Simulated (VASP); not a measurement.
Runs of VASP 6.6.1 on BeSe. Symmetry: F-43m, No. 216, cubic system. Conventional cell: a = 5.070 Å, b = 5.070 Å, c = 5.070 Å, α = 90.00°, β = 90.00°, γ = 90.00°. Se (site symmetry -43m) has 4 Be at 2.20 Å as nearest neighbours. Around Be (site symmetry -43m) lie 4 Se at 2.20 Å. 

```csv
task,level,spin,exchange at q = 0,share of exact exchange,screening parameter,gap on the mesh (eV),pressure (GPa)
band structure,r2SCAN-EpsX,off,truncated,0.1638,-,3.88,(a)
band structure,HSE03,off,-,-,-,3.19,4.0
band structure,PBE0,off,truncated,-,-,4.06,3.9
band structure,HSE06,off,-,-,0.2 1/A,(b),3.9
single point,HSE06,"SOC, no magnetisation",-,-,0.2 1/A,-,3.9
```

Alike in all rows: potentials or basis VASP PAW PBE potentials, release 64 (Se, Be); cell as given; k mesh 6 × 6 × 6; cutoff (eV) 520; smearing gaussian 0.02 eV.

Task: Estimate the missing entries.

Result: (a) 4.4; (b) 3.39.

Caveats: the PAW data sets were made with another functional, which shifts forces and pressure a little.

A k mesh can miss the band edges, and rows without SOC leave out spin-orbit coupling on Se.

Timing: 5 timed runs behind this (inputs of 2 atoms) took 1.8 to 2.7 min of wall time each (median 2.1 min), on 4 MPI ranks of Intel Xeon 6975P-C (Granite Rapids). The hosts were shared, so the times are rough.
